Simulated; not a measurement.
# Collinear states of CoS

All numbers below come from DFT PBE, scalar-relativistic, plane waves, PAW.

```yaml
crystal:
  lattice:
    - [3.62338, 0.00000, 0.00000]
    - [0.00000, 3.62338, 0.00000]
    - [0.00000, 0.00000, 5.01289]
  atoms:
    - { symbol: Co, position: [0.00000, 0.00000, 0.00000] }
    - { symbol: Co, position: [0.50000, 0.50000, 0.00000] }
    - { symbol: S, position: [0.50000, 0.00000, 0.76509] }
    - { symbol: S, position: [0.00000, 0.50000, 0.23491] }
```

```json
{
  "plane-wave cutoff": "420 eV",
  "Γ-centred k-mesh": "12×12×8",
  "occupation rule": "Gaussian smearing, 0.1 eV",
  "list of starting moments (μB, in atom order)": "3 3 0 0",
  "check for lower electronic states after the SCF": "off"
}
```

Each order was relaxed in cell and atoms. Site moments are spin moments in atom-centred spheres that scale with the neighbour distance. The states are those that the runs reached from these starts; a lower one can exist. No antiferromagnetic start is among these.

**Question.** Starts tried: no spin; ferromagnetic. Which state comes out lowest, and what are the moments?

**Answer.** The lowest state is ferromagnetic, reached from the start “ferromagnetic”, with site moments (μB) Co +0.45 (×2).

| start | ends | energy above lowest (meV/atom) | site moments (μB) | gap on mesh (eV) | volume (Å³/atom) |
| --- | --- | --- | --- | --- | --- |
| no spin | non-magnetic | 14.4 | none over 0.05 | metal | 17.76 |
| ferromagnetic | ferromagnetic | 0.00 | Co +0.45 (×2) | metal | 18.42 |

Cost: 2 runs of about 12 core-minutes in all, on Arm Neoverse V1 (shared hosts).